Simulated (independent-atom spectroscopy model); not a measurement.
# Photoelectron survey of Mn₂Au₅

Material: Mn₂Au₅, density 15.598 g/cm³ (from a cell in the Crystallography Open Database). Simulated survey. Each area is atoms × Dirac-Hartree-Slater cross section × dipole angular factor (unpolarised light) × TPP-2M mean free path, with flat transmission and tabulated elemental binding energies, so there are no chemical shifts. The TPP-2M gap parameter is set to 0, which shortens the paths if the solid is an insulator. At this photon energy non-dipole terms are ignored and TPP-2M is extrapolated. Listed are full shells bound by more than 14 eV, with kinetic energy above 150 eV and area above 1 % of the strongest (a doublet is listed only if both partners pass the cuts on binding and kinetic energy, and then whole if its stronger partner passes 1 %); Auger lines and the 2s levels of N, O and F are left out, and shallow levels are bands in real solids.

Conditions: photon energy 9251.7 eV, 90° between source and analyser.

| binding energy (eV) | assignment | relative intensity |
| --- | --- | --- |
| 57.2 | Au 5p3/2 | 5.2 |
| 74.2 | Au 5p1/2 | 3.2 |
| 83.9 | Au 4f7/2 | 1.5 |
| 87.6 | Au 4f5/2 | 1.3 |
| 107.2 | Au 5s | 3.4 |
| 335.1 | Au 4d5/2 | 17.0 |
| 353.2 | Au 4d3/2 | 13.4 |
| 546.3 | Au 4p3/2 | 29.6 |
| 638.7 | Mn 2p3/2 | 1.5 |
| 642.7 | Au 4p1/2 | 17.1 |
| 649.9 | Mn 2p1/2 | 0.81 |
| 762.1 | Au 4s | 15.7 |
| 769.1 | Mn 2s | 5.2 |
| 2206.0 | Au 3d5/2 | 69.6 |
| 2291.0 | Au 3d3/2 | 53.9 |
| 2743.0 | Au 3p3/2 | 100.0 |
| 3148.0 | Au 3p1/2 | 53.3 |
| 3425.0 | Au 3s | 42.0 |
| 6539.0 | Mn 1s | 28.9 |

**Question.** How do the shares of the listed intensity compare with the atomic fractions?

**Answer.** Au: 92.1 % of the intensity, 71.4 % of the atoms; Mn: 7.9 % of the intensity, 28.6 % of the atoms. Subshell cross sections and mean free paths differ from peak to peak.
